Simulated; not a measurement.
Runs of the program on YbI2. It takes space group P-3m1 (No. 164, trigonal). Conventional cell: a = 4.496 Å, b = 4.496 Å, c = 7.697 Å, α = 90.00°, β = 90.00°, γ = 120.00°. Yb (site symmetry -3m) has 6 I at 3.15 Å as nearest neighbours. I (site symmetry 3m) is surrounded by 3 Yb at 3.15 Å. The cell comes from a database or a generator and needn't be the stable form of this composition.

```csv
task,level,cutoff (eV),points for each segment of the path,gap on the mesh (eV),pressure (GPa),moment (μB),largest force (eV/Å)
band structure,PBEsol,420,14,0.91,(b),0.00,(a)
band structure,PBE,420,14,0.98,0.2,0.00,0.03
band structure,LDA,420,14,0.92,-2.4,0.00,0.34
band structure,r2SCAN,500,14,1.12,(c),0.00,0.03
```

Alike in all rows: potentials or basis built-in PAW; spin collinear, ferromagnetic start; cell as given; k mesh 7 × 7 × 4; smearing fermi-dirac 0.05 eV.

Problem. Fill in the values left out.

Solution. (a) 0.19; (b) -1.3; (c) -0.4.

Caveats: spin-orbit coupling is left out, which moves the levels of the heavy elements; without U or exact exchange the f levels are misplaced, which can shift volumes; the starting moments weren't kept; the PAW data sets come from PBE, with cores solved anew for the run's functional, which leaves a small shift of forces and pressure (some runs); this functional lacks dispersion, which binds the layers, so the pressure and a relaxed spacing across them are unreliable (some runs); the magnetic or orbital state may not be the lowest (some runs).

A k mesh can miss the band edges, and the runs leave out spin-orbit coupling on I, Yb.

Wall-clock times with 3 atoms in the input: PBE band structure, 30 s; PBEsol band structure, 38 s; LDA band structure, 45 s; r2SCAN band structure, 87 s. They ran on 2 threads of Intel Xeon at 2.7 GHz. Launch command: `dft run input.yaml --threads 2 --pin off --max-ram 5632MiB --backend cpu --events-out ev --progress --plain --runs-dir out`. This isn't a like-for-like benchmark. The hosts were shared, and the program was a development build.
